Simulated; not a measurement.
CuO (Tenorite):

```xyz
4
Lattice="2.3447 -1.7134 0.0000 2.3447 1.7134 0.0000 -0.8606 0.0000 5.0594" Properties=species:S:1:pos:R:3 pbc="T T T"
Cu    0.7420   -0.8457    2.5297
Cu    1.1723    0.8457    0.0000
O     1.6421    0.2841    3.8133
O     2.0724   -0.2841    1.2836
```

Base run:

| Quantity | Value |
| --- | --- |
| Program | unnamed code |
| Functional | PBEsol |
| Potentials or basis | built-in PAW |
| Cutoff | 420 eV |
| Density cutoff | 1680 eV |
| k mesh | 10 × 10 × 5 |
| Occupations | fermi-dirac, width 0.05 eV |
| Spin | no spin polarisation |
| Hubbard terms | Cu d U = 8 eV |

Its results: band gap on the k mesh none (metal or under the smearing width); pressure 1.8 GPa; largest force 0.832 eV/Å.

**Question.** The run is repeated on the same cell with these changes: hubbard terms from Cu d U = 8 eV to Cu d U = 2 eV. What comes out?

**Answer.** Band gap on the k mesh none (metal or under the smearing width); pressure -1.9 GPa; largest force 0.757 eV/Å.

Caveats: the run has no spin polarisation; U without spin polarisation on a metal has little footing; the PAW data sets come from PBE, with cores solved anew for the run's functional, which leaves a small shift of forces and pressure.

Not every run made on this cell is shown here.

Timing: of two timed runs behind this (PBEsol+U band structure; inputs of 4 atoms), the shorter took 18 s of wall time and the longer 19 s, on 2 threads of Intel Xeon Platinum 8259CL (Skylake/Cascade Lake). The hosts were shared, so the times are rough. The program was a development build.
